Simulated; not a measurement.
Runs of the program on CuO (Tenorite). Symmetry: C2/c, No. 15, monoclinic system. The conventional cell has a = 4.684 Å, b = 3.423 Å, c = 5.129 Å, α = 90.00°, β = 99.54°, γ = 90.00°. Cu (site symmetry -1) is surrounded by 4 O at 1.95 to 1.96 Å. O (site symmetry 2) is surrounded by 4 Cu at 1.95 to 1.96 Å.

```csv
level,U,cutoff (eV),hubbard projectors,double counting,gap on the mesh (eV),pressure (GPa),relaxed volume (Å³/atom)
r2SCAN+U,Cu d U = 4 eV,500,ortho-atomic (the default),fll (the default),none,0.0,10.85
PBEsol,-,420,-,-,none,0.0,(b)
r2SCAN+U,Cu d U = 3 eV,500,ortho-atomic (the default),fll (the default),none,0.0,10.82
r2SCAN+U,Cu d U = 2 eV,500,ortho-atomic (the default),fll (the default),none,0.0,(a)
r2SCAN+U,Cu d U = 1 eV,500,ortho-atomic (the default),fll (the default),none,0.0,10.76
```

Alike in all rows: task relaxation of cell and atoms; potentials or basis built-in PAW; no spin polarisation; cell relaxed; k mesh 10 × 10 × 5; smearing fermi-dirac 0.05 eV.

Task: Fill in the values left out.

Result: (a) 10.79; (b) 10.67.

Caveats: the plane-wave basis is chosen anew once the cell has moved, so the energies of steps on either side of that aren't comparable; the run has no spin polarisation; the PAW data sets come from PBE, with cores solved anew for the run's functional, which leaves a small shift of forces and pressure; U without spin polarisation on a metal has little footing (some runs); semilocal functionals often make such compounds metallic where correlation or magnetic order opens a gap, which also shifts bond lengths (some runs).

A gap of «none» marks a metal or a gap under the smearing width.

Runs at the PBE level aren't shown here.

Wall-clock times with 4 atoms in the input: PBEsol cell relaxation, 1.9 min; r2SCAN+U cell relaxation (4 runs), 3.5 to 3.9 min each. They ran on 2 threads of Arm Neoverse V2. Launch command: `dft run input.yaml --threads 2 --pin off --max-ram 5632MiB --backend cpu --events-out ev --progress --plain --runs-dir out`. This isn't a like-for-like benchmark. The hosts were shared, and the program was a development build.
